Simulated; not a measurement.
**Two states of SrCuO2**

```
O Cu Sr
1.0
     1.77309    8.10050    0.00000
     1.77309   -8.10050    0.00000
     0.00000    0.00000   -3.85592
O Cu Sr
4 2 2
Direct
  0.94200 0.05800 0.75000
  0.05800 0.94200 0.25000
  0.18100 0.81900 0.75000
  0.81900 0.18100 0.25000
  0.06200 0.93800 0.75000
  0.93800 0.06200 0.25000
  0.32000 0.68000 0.75000
  0.68000 0.32000 0.25000
```

The numbers come from plane-wave PAW DFT: r2SCAN, with U_eff = 6.99 eV on Cu d (atomic projectors), 500 eV, 5×5×5 Γ-centred k points, tetrahedron occupations. Nothing was relaxed.

State A: Cu5 up, Cu6 down (collinear spin). State B: Cu5 up, Cu6 up (collinear spin).

Compare the two self-consistent states.

State B is lower by 4.1 meV an atom at zero smearing.

```json
{"state": "A", "free energy (meV/atom)": "4.1", "largest moment in a small sphere (μB)": "0.66", "net moment (μB/cell)": "0.00", "gap on mesh (eV)": "0.47", "pressure (GPa)": "5.3", "largest force (eV/Å)": "2.68"}
{"state": "B", "free energy (meV/atom)": "0.0", "largest moment in a small sphere (μB)": "0.66", "net moment (μB/cell)": "2.00", "gap on mesh (eV)": "0.30", "pressure (GPa)": "5.3", "largest force (eV/Å)": "2.67"}
```

Origin: a database entry at a rescaled volume. Caveats: empty levels are not fully converged; forces this large suggest misplaced atoms in the database entry; atoms or cell far from equilibrium; forces and stress under tetrahedra may miss the slope of the energy; an odd or shifted mesh can miss the band edges, so this level's true gap may be smaller.

Time and hardware: of two timed runs behind this (inputs of 8 atoms), the shorter took 2.3 min of wall time and the longer 2.5 min, on one thread (processor not recorded). Launch command: `dft run input.yaml --threads 1 --pin off --max-ram 2560MiB --backend cpu --events-out ev --progress --plain --runs-dir out`. The program was a development build.
